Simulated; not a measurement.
# MgI2: the effect of functional

MgI2:

```
I Mg
1.0
     4.19448    0.00000    0.00000
    -2.09724    3.63253    0.00000
     0.00000    0.00000    6.97054
I Mg
2 1
Cartesian
  2.0972 1.2108 5.2279
  0.0000 2.4217 1.7426
  0.0000 0.0000 0.0000
```

The cell isn't the ideal one: volume scaled by 1.04.

Alike in all runs:

```yaml
Program: an electronic-structure code
Task: single point
Potentials_or_basis: all-electron LAPW, scalar-relativistic
Basis_error_allowed: 0.002 eV/atom
k_mesh: 8 × 8 × 4
Occupations: fermi-dirac, width 0.05 eV
Spin: no spin polarisation
```

| functional | cutoff | gap on the mesh (eV) | pressure (GPa) | largest force (eV/Å) |
| --- | --- | --- | --- | --- |
| LDA | 148 eV (chosen from the basis error) | ? | ? | ? |
| PBEsol | 147 eV (chosen from the basis error) | 3.37 | -1.8 | 0.45 |
| r2SCAN | 147 eV (chosen from the basis error) | 4.07 | -1.0 | 0.46 |

Question: What does the run with functional LDA give?

Answer: gap on the mesh 3.21 eV; pressure -2.9 GPa; largest force 0.52 eV/Å.

Caveats: spin-orbit coupling is left out, which moves the levels of the heavy elements; the cell's inner coordinates are idealised or old, which leaves forces on the atoms; this functional lacks dispersion, which binds the layers, so the pressure and a relaxed spacing across them are unreliable (some runs).

A k mesh can miss the band edges.

Wall-clock times with 3 atoms in the input: LDA single point, 7.1 s on 2 threads of Arm Neoverse V1; PBEsol single point, 7.2 s on 2 threads of Arm Neoverse V2; r2SCAN single point, 8.3 s on 2 threads of Arm Neoverse V1. This isn't a like-for-like benchmark. The hosts were shared, so the times are rough. The program was a development build.
